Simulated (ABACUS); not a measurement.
**YbS: equation of state with PBE**

The system is YbS.

```
Yb S
1.0
     0.00000    2.83850    2.83850
     2.83850    0.00000    2.83850
     2.83850    2.83850    0.00000
Yb S
1 1
Direct
  0.50000 0.50000 0.50000
  0.00000 0.00000 0.00000
```

| Quantity | Value |
| --- | --- |
| Program | ABACUS 3.10.1 |
| Task | equation of state |
| Functional | PBE |
| Potentials or basis | PseudoDojo NC SR 0.4.1 PBE standard, lanthanides 3+ (f in core) |
| Cutoff | 1361 eV |
| Density cutoff | 5442 eV |
| Basis | TZDP LCAO (the cutoffs set its grid) |
| k mesh | 8 × 8 × 8 |
| Occupations | fermi-dirac, width 0.05 eV |
| Spin | collinear spin, ferromagnetic start |
| Starting moments | [1.0, 1.0] μB |
| Orbital files | Yb Yb_confined-atom_8au_4s3p3d1f.orb, S S_confined-atom_7au_3s3p2d1f.orb |
| Radial cutoff of the potentials (pseudo_rcut) | 10 bohr |
| SCF threshold on the density | 1e-07 |
| Max SCF steps | 100 |
| Eigensolver | genelpa |
| Mixing | broyden |
| Mixing share | 0.4 |
| Symmetry key | 1 |

```
Equilibrium volume : outside the volumes run
```

Energy against volume, from the lowest point:
```
volume (Å³/atom)  energy (meV/atom)
          21.498               0.00
          21.955              23.32
          22.413              50.18
          22.870              80.25
          23.327             113.09
          23.785             148.21
          24.242             185.05
```

All runs of the series together: 3.3 min on 4 threads of INTEL(R) XEON(R) PLATINUM 8581C CPU @ 2.10GHz (Emerald Rapids) (shared host).

Caveat: the atomic orbitals were generated for these runs and aren't a published set; the local potential of these files has a noisy tail that shifts the pressure, which isn't listed; all typed moments are zero, and the program then starts from 1 μB on every atom; the noisy tail tilts energy against volume too; the basis of atomic orbitals isn't converged, which shifts pressures, moduli and gaps. The state reached can hang on the start; a lower one may exist.
